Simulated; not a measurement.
Space group Pm-3m (No. 221). a = 3.306 Å, b = 3.306 Å, c = 3.306 Å, α = 90.00°, β = 90.00°, γ = 90.00°
```json
{"atom": "Mg", "site": "1b", "symmetry": "m-3m", "x": "0.5000", "y": "0.5000", "z": "0.5000"}
{"atom": "Au", "site": "1a", "symmetry": "m-3m", "x": "0.0000", "y": "0.0000", "z": "0.0000"}
```

Equation of state of this MgAu structure (not necessarily the ground state), with shape and atoms relaxed at each volume where symmetry leaves them free. It has no gap at any of these volumes. Level of theory: DFT PBE, scalar-relativistic, plane waves, PAW.

Cutoff 420 eV; k points 14×14×14 on the computed 2-atom cell (Γ-centred); Gaussian smearing, width 0.10 eV; no spin polarisation.

```tsv
V (Å³/atom)	E − E(largest V) (meV/atom)	P (GPa)
15.892	47.22	14.31
16.434	6.82	9.74
16.975	-19.44	5.91
17.517	-33.84	2.70
18.059	-38.28	0.01
18.601	-34.37	-2.25
19.142	-23.47	-4.14
19.865	0.00	-6.19
```

Task: Fit a third-order Birch–Murnaghan equation to E(V).

Result: V0 = 18.06 Å³/atom, B0 = 82 GPa, B0' = 4.8.

Spin-orbit coupling is left out, which matters for the bands of heavy elements.

Wall times with 2 atoms in the input, where recorded: PBE single point (7 runs), 1.6 to 2.1 s each on one thread (processor not recorded); PBE cell relaxation, 5.7 s on 4 threads of Arm Neoverse V1. Each time covers all that its run computed. Some hosts were shared with other jobs. The program was a development build.
